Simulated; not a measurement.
RbCl:

```xyz
2
Lattice="3.9360 0.0000 0.0000 0.0000 3.9360 0.0000 0.0000 0.0000 3.9360" Properties=species:S:1:pos:R:3 pbc="T T T"
Rb    0.0000    0.0000    0.0000
Cl    1.9680    1.9680    1.9680
```

Measurements of this composition are mostly on another form, of space group No. 225.

* Program: an electronic-structure code
* Task: relaxation of cell and atoms
* Functional: revPBE
* Dispersion: D4
* Potentials or basis: JTH PAW
* Cutoff: 930 eV (not typed: the program's choice for these potentials)
* k mesh: 7 × 7 × 7
* Occupations: fixed
* Spin: no spin polarisation

At the start: volume 30.49 Å³/atom.

How do energy, volume and symmetry change on relaxing?

It ends after 5 steps and the volume is 33.13 Å³/atom (+8.7 %); space group Pm-3m (No. 221, to 0.05 Å).

Step by step:
| step | energy change (eV) | largest force (eV/Å) | volume (Å³) |
| --- | --- | --- | --- |
| 1 | 0.0000 | 0.0000 | 60.98 |
| 2 | -0.0156 | 0.0000 | 63.22 |
| 3 | -0.0224 | 0.0000 | 65.85 |
| 4 | -0.0225 | 0.0000 | 66.26 |
| 5 | -0.0229 | 0.0000 | 66.26 |

Final structure:
```
Rb Cl
1.0
     4.04658    0.00000    0.00000
     0.00000    4.04658    0.00000
     0.00000    0.00000    4.04658
Rb Cl
1 1
Direct
  0.00000 0.00000 0.00000
  0.50000 0.50000 0.50000
```

Caveat: the plane-wave basis is chosen anew once the cell has moved, so the energies of steps on either side of that aren't comparable.

Cost: the revPBE+D4 cell relaxation behind this (2 atoms in its input) needed 8 s (wall time) on one thread of Intel Xeon at 2.6 GHz (Ice Lake), with a peak memory of 0.44 GiB. The command was `dft run input.yaml --threads 1 --pin off --max-ram 2560MiB --backend cpu --events-out ev --progress --plain --runs-dir out`. The host was shared, so the time is rough. The program was a development build.
